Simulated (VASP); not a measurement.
Wanted: the native input for a VASP 6.6.1 run.

```yaml
Task: single point
Functional: PBEsol
Dispersion: D3(BJ)
Potentials_or_basis: VASP PAW PBE potentials, release 64 (Te, In_d)
Cutoff: 520 eV
k_mesh: 8 × 8 × 8
Occupations: methfessel-paxton, width 0.025 eV
Spin: collinear spin, typed start
Starting_moments: "[0.5, 0.0] μB"
Dipole_correction: no
Further_INCAR_settings: ALGO = Normal; EDIFF = 1e-07; NBANDS = 20
```

The structure of InTe lies in POSCAR:

```
InTe
1.0
    0.0000000000      3.0378062734      3.0378062734
    3.0378062734      0.0000000000      3.0378062734
    3.0378062734      3.0378062734      0.0000000000
Te In
1 1
Direct
    0.5000000000      0.5000000000      0.5000000000
    0.0000000000      0.0000000000      0.0000000000
```

These files were run (other wordings do the same):

INCAR

```
SYSTEM = InTe
PREC = Accurate
ENCUT = 520
EDIFF = 1E-7
ISMEAR = 1
SIGMA = 0.025
LREAL = .FALSE.
LASPH = .TRUE.
NELM = 150
ALGO = Normal
ISIF = 2
LWAVE = .FALSE.
LCHARG = .TRUE.
ISPIN = 2
MAGMOM = 0.5 0
LORBIT = 11
GGA = PS
IVDW = 12
LELF = .TRUE.
LVHAR = .TRUE.
NBANDS = 20
```

KPOINTS

```
regular mesh
0
G
  8 8 8
  0 0 0
```

Potentials or basis: VASP PAW PBE potentials, release 64 (Te, In_d).

The run is started by

```console
$ cat potpaw_PBE.64/Te/POTCAR potpaw_PBE.64/In_d/POTCAR > POTCAR
$ mpirun -np 1 vasp_std > vasp.out
```

Results of the run:

The pressure is 0.0 GPa. The band gap on the k mesh is none (metal or under the smearing width) and the net moment is 0.05 μB per cell. The valence electrons inside the program's atomic spheres are Te 3.39; In 11.35 and the dispersion energy per atom is -0.410 eV.

Caveat: the PAW data sets were made with another functional, which shifts forces and pressure a little; pairwise dispersion overbinds metals, which lowers pressure and volume.

Wall time 26 s on 1 thread of Intel(R) Xeon(R) 6975P-C (Granite Rapids), with other jobs on the host, peak memory 0.24 GiB.
